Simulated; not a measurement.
Two-dimensional strain map in ScAl

Theory: DFT PBEsol, scalar-relativistic, plane waves, PAW. Cutoff 420 eV, Γ-centred 14×14×14 k-points, Gaussian smearing of 0.15 eV. No spin polarisation. Energies are free energies at this smearing, counted from the undisturbed cell; pressure is positive in compression.

The undisturbed cell (as given, not relaxed at this level; it stands at -1.8 GPa, and it needn't be the usual structure):

```yaml
crystal:
  lattice:
    - [3.37035, 0.00000, 0.00000]
    - [0.00000, 3.37035, 0.00000]
    - [0.00000, 0.00000, 3.37035]
  atoms:
    - { symbol: Sc, position: [0.50000, 0.50000, 0.50000] }
    - { symbol: Al, position: [0.00000, 0.00000, 0.00000] }
```

The cell is strained by p along both x and y and by q along z, fractional coordinates fixed. Points are written (p, q).

Energy above the undisturbed cell in meV/atom (a dash: not computed):

```
 p \ q  -0.030  -0.015  0.000  0.015  0.030
-0.030    20.9    11.7    5.4    1.8    0.6
-0.015     4.8     0.0   -2.0   -1.5    1.2
 0.000    -1.2    -1.9    0.0    4.3   10.7
 0.015     2.0     4.9   10.4   18.2   28.0
 0.030    13.4    19.6   28.4   39.3   52.2
```

Pressure in GPa:

```csv
p \ q,-0.030,-0.015,0.000,0.015,0.030
-0.030,6.4,4.8,3.4,2.0,0.8
-0.015,3.3,1.9,0.6,-0.6,-1.7
0.000,0.6,-0.6,-1.8,-2.8,-3.8
0.015,-1.7,-2.8,-3.8,-4.8,-5.6
0.030,-3.7,-4.7,-5.6,-6.5,-7.2
```

Cost: 24 of the runs behind this (PBEsol single point; inputs of 2 atoms) took 2.7 to 8.2 s of wall time each (median 6.3 s), on one thread of Arm Neoverse V1 or Intel Xeon at 2.5 GHz (Skylake/Cascade Lake). Launch command: `dft run input.yaml --threads 1 --pin off --max-ram 2560MiB --backend cpu --events-out ev --progress --plain --runs-dir out`. The hosts were shared, and the program was a development build.
